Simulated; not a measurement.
**HCl on several surfaces: where does it stick?**

Plane-wave DFT, PBE+D3(BJ), scalar-relativistic PAW potentials, cutoff 420 eV, no spin-orbit coupling; no spin polarisation. One HCl on the relaxed slab of each surface, relaxed from 2 starts; the lowest end is kept. E_ads counts from the clean slab and the free molecule, negative is bound, no zero-point or thermal terms.

```tsv
surface	area per molecule (Å²)	slab thickness (Å)
Ru (P6_3/mmc)(001), top plane Ru	25	6.4
TiO₂ (P4_2/mnm)(110), top plane O closed with OH	39	5.8
W (Im-3m)(110), top plane W	28	4.5
```

Q: Order the surfaces by binding, and say what becomes of the molecule.

A:
| surface | E_ads (eV) | ends as | lowest atom over the slab (Å) |
| --- | --- | --- | --- |
| W (Im-3m)(110), top plane W | -2.88 | Cl + H | 1.01 |
| Ru (P6_3/mmc)(001), top plane Ru | -2.32 | Cl + H | 1.02 |
| TiO₂ (P4_2/mnm)(110), top plane O closed with OH | -0.18 | one piece | 1.48 |

Q: What does that mean for selective growth or etching at 500 K?

A: Where it stays in one piece the residence time is τ = 10⁻¹³ s × exp(−E_ads/k_BT): TiO₂ (P4_2/mnm)(110), top plane O closed with OH 10^-11 s. Where it came apart without a barrier in the relaxation, the energy is that of a reaction, and the way back is recombination. The spread of 2.70 eV between the strongest and the weakest surface is 63 k_BT, which favours W (Im-3m)(110), top plane W. Selectivity in a process also hangs on barriers, coverage, defects and the groups that really cover the surface; few starts were tried, so lower ends can exist.

Spin-orbit coupling, left out, matters for the members with heavy elements. Slabs are thin, meshes coarse (errors of a tenth or two of an eV), and their faces ideal or simply closed, not reconstructed as in a reactor.

Cost: about 440 core-minutes for the runs cited, on Arm Neoverse N1, Arm Neoverse V1 (shared hosts).